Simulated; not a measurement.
AgPt under pressure: fit and missing row

AgPt, R-3m, a = 2.814 Å, c = 14.365 Å. The structure is a Materials Project entry; whether it is the stable form wasn't checked. The program: PBE, PAW, 420 eV, Γ-centred 18×18×18 mesh on 2 atoms, Gaussian smearing 0.10 eV; no spin polarisation. Cell and atoms are relaxed at each pressure, and no other structure is tried, so the rows at high pressure may lie past a change of phase.

```
V (Å³/atom) P (GPa)
          ?    40.00
     14.944    20.00
     15.576     9.98
     15.962     5.00
     16.228     1.99
     16.423    -0.02
     16.632    -2.02
```

Task: Take V0 = 16.423 Å³/atom, count pressures from its P0 = -0.02 GPa, fit the third-order Birch–Murnaghan form to the other rows, and predict the missing volume.

Result: With the Eulerian strain f = ½[(V0/V)^(2/3) − 1] and y = (P − P0)/[3f(1 + 2f)^(5/2)], the form is the line y = B0 + 1.5 B0 (B0′ − 4) f. Rows (f, y): 0.03247, 175.6; 0.01797, 169.8; 0.00958, 166.6; 0.00400, 164.2; -0.00420, 162.1. Means f = 0.01196, y = 167.66; Σ(Δf)² = 0.0007870, ΣΔfΔy = 0.2956; the slope is their ratio. y = 163.2 + 375.7 f GPa, so B0 = 163.2 GPa and B0′ = 4 + 2 × (375.7)/(3 × 163.2) = 5.53. P = 40.00 GPa is met at f = 0.05565 (y = 184.11), so V = V0 (1 + 2f)^(−3/2) = 14.018 Å³/atom. The run gave 14.022 Å³/atom, so the fit is 0.004 Å³/atom too low, a small miss on the scale of the series. The form still works here, 91 % of the fitted range beyond its end.

Spin–orbit coupling is left out, which can shift energies with elements as heavy as these.

Run times: 7 of the runs behind this (inputs of 2 atoms) took 79 s to 1.9 min of wall time each (median 98 s), on one thread of Intel Xeon Platinum 8259CL (Skylake/Cascade Lake), where recorded. Among them: PBE cell relaxation, 95 s. Some hosts were shared, and the program was a development build.
